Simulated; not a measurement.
Relaxed (001) slab cut from YTiGe (space group P4/nmm (No. 129)); the slab's formula is YTiGe, its outer planes Ti (top) and Ge (bottom):

```xyz
12
Lattice="4.0107 0.0000 0.0000 0.0000 4.0107 0.0000 0.0000 0.0000 28.3362" Properties=species:S:1:pos:R:3 pbc="T T T"
Ge    2.0054    0.0000    7.7773
Y     0.0000    2.0054    8.0429
Y     2.0054    0.0000   10.6012
Ge    0.0000    2.0054   11.4294
Ti    0.0000    0.0000   13.2501
Ti    2.0054    2.0054   13.2501
Ge    2.0054    0.0000   15.0823
Y     0.0000    2.0054   15.8531
Y     2.0054    0.0000   18.2278
Ge    0.0000    2.0054   18.9989
Ti    0.0000    0.0000   20.8093
Ti    2.0054    2.0054   20.8093
```

These are results of DFT PBEsol, scalar-relativistic, plane waves, PAW, not measurements. Plane waves to 420 eV, a k mesh through Γ of 9×9×1 on the computed 12-atom cell and Gaussian smearing (0.10 eV); no spin polarisation. The cell repeats along c with a dipole correction in the vacuum.

The potential is the smooth part; its values at the atoms depend on the PAW datasets.

(1) How does the plane-averaged electrostatic potential energy of an electron run along c, counted from the Fermi level?

Charge leaks into the vacuum, so work functions can be off.

## Answers

(1) z (Å), V (eV) and a bar:
```
     2.95       4.44 ##############################
     3.25       4.44 ##############################
     3.54       4.44 ##############################
     3.84       4.44 ##############################
     4.13       4.44 ##############################
     4.43       4.43 ##############################
     4.72       4.42 ##############################
     5.02       4.39 ##############################
     5.31       4.34 ##############################
     5.61       4.22 ##############################
     5.90       3.99 #############################
     6.20       3.53 #############################
     6.49       2.62 ###########################
     6.79       0.83 ########################
     7.08      -2.84 ##################
     7.38      -8.16 #########
     7.67     -12.63 ##
     7.97     -13.88
     8.26     -11.61 ####
     8.56      -6.76 ############
     8.86      -1.87 ####################
     9.15       0.49 ########################
     9.45       0.67 ########################
     9.74      -0.98 #####################
    10.04      -4.48 ###############
    10.33      -7.82 ##########
    10.63     -10.22 ######
    10.92     -11.23 ####
    11.22      -9.75 #######
    11.51      -6.76 ############
    11.81      -4.10 ################
    12.10      -2.25 ###################
    12.40      -2.78 ##################
    12.69      -6.83 ############
    12.99     -10.34 ######
    13.28     -11.39 ####
    13.58      -9.72 #######
    13.87      -5.81 #############
    14.17      -2.22 ###################
    14.46      -2.58 ###################
    14.76      -4.82 ###############
    15.05      -7.96 ##########
    15.35     -10.87 #####
    15.64     -11.56 ####
    15.94      -9.75 #######
    16.23      -6.92 ###########
    16.53      -3.47 #################
    16.82      -0.86 #####################
    17.12      -0.42 ######################
    17.41      -2.01 ###################
    17.71      -5.36 ##############
    18.01      -8.53 #########
    18.30     -11.01 #####
    18.60     -11.59 ####
    18.89      -9.57 #######
    19.19      -6.26 ############
    19.48      -3.60 #################
    19.78      -2.14 ###################
    20.07      -4.22 ################
    20.37      -8.47 #########
    20.66     -11.18 ####
    20.96     -11.26 ####
    21.25      -8.68 #########
    21.55      -4.09 ################
    21.84      -0.14 ######################
    22.14       1.81 ##########################
    22.43       2.93 ############################
    22.73       3.57 #############################
    23.02       3.92 #############################
    23.32       4.11 #############################
    23.61       4.21 ##############################
    23.91       4.27 ##############################
    24.20       4.30 ##############################
    24.50       4.31 ##############################
    24.79       4.32 ##############################
    25.09       4.32 ##############################
    25.38       4.32 ##############################
    25.68       4.32 ##############################
```

The vacuum level lies 4.33 eV (top face) and 4.44 eV (bottom face) above the Fermi level.

Wall-clock times: PBEsol cell relaxation (6 atoms), 2.4 min on one thread of Arm Neoverse V1; PBEsol relaxation (12 atoms), 7.1 min on one thread (processor not recorded). Each time covers all that its run computed. Some hosts were shared, so the times are rough. The program was a development build.
